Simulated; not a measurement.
CF4 on a (001) slab of WS2 (R3m (No. 160)), 3 planes, outer planes S (top) and S (bottom), 1 a cell of 34.5 Å², relaxed and still whole (its atoms last):

```xyz
17
Lattice="6.3144 0.0000 0.0000 -3.1572 5.4684 0.0000 0.0000 0.0000 23.3759" Properties=species:S:1:pos:R:3 pbc="T T T"
S     3.1572    1.8228    8.0000
S     1.5786    4.5570    8.0000
S     0.0000    1.8228    8.0000
S    -1.5786    4.5570    8.0000
W     1.5784    0.9115    9.5778
W    -0.0008    3.6453    9.5772
W     4.7357    0.9124    9.5766
W     3.1576    3.6450    9.5763
S     3.1572    1.8229   11.1554
S     1.5793    4.5576   11.1488
S    -0.0006    1.8226   11.1553
S    -1.5802    4.5566   11.1540
F     2.0745    5.2156   14.5789
C     1.0493    4.4013   14.8480
F     0.8841    4.3163   16.1724
F    -0.0651    4.8877   14.2917
F     1.3025    3.1852   14.3529
```

Computed with DFT PBE+D3(BJ), scalar-relativistic, plane waves, PAW. Settings: cutoff 420 eV, Γ-centred mesh 3×3×1 on the computed 17-atom cell, Gaussian smearing of 0.05 eV; no spin polarisation. A dipole correction removes the field between periodic images along c.

It binds with 0.16 eV a molecule against the clean slab and the free molecule (no zero-point or thermal terms); its shortest contact is F–S 3.50 Å. Take first-order desorption with no barrier to adsorption, no reaction on the face and an assumed prefactor of 10^13 s⁻¹.

Task: How long does a molecule stay at 300 K?

Result: τ = ν⁻¹·exp(E/k_BT) with k_BT = 0.0259 eV: E/k_BT = 6.2, so τ ≈ 5×10^-11 s. At about one hit a site a second (10⁻⁶ mbar) the coverage is near τ × 1 s⁻¹, so a layer needs more than atmospheric pressure.

Task: Where does its peak lie in a desorption experiment heated at 2 K/s?

Result: The peak obeys E/(k_B·T_p²) = (ν/β)·exp(−E/k_BT_p). Solving gives T_p ≈ 62 K (E/k_BT_p = 30.0). An error of 0.1 eV in E moves it by about 39 K, and larger molecules have larger prefactors, which lowers it.

Task: Is this physisorption or chemisorption?

Result: The tightest contact, C–S 3.74 Å, is 2.07 times the sum of covalent radii, and deformation and lateral interaction add up to -0.01 eV; under 0.01 e cross the plane between them. This is physisorption.

The reference crystal is a form of WS2, which isn't its usual structure.

Wall time of the runs, where recorded: PBE+D3(BJ) single point (3 runs, 5 to 17 atoms), 2.6 to 13 s each on 4 threads; PBE+D3(BJ) cell relaxation (3 atoms), 29 s on one thread; PBE+D3(BJ) relaxation (4 runs, 5 to 17 atoms), 12 s to 2.4 min each on 2 to 4 threads. They ran on various AMD EPYC and Arm Neoverse processors. Launch command of the longest: `dft run input.yaml --threads 4 --pin off --max-ram 10240MiB --backend cpu --events-out ev --progress --plain --runs-dir out`. This isn't a like-for-like benchmark. The hosts were shared, so the times are rough. The program was a development build.
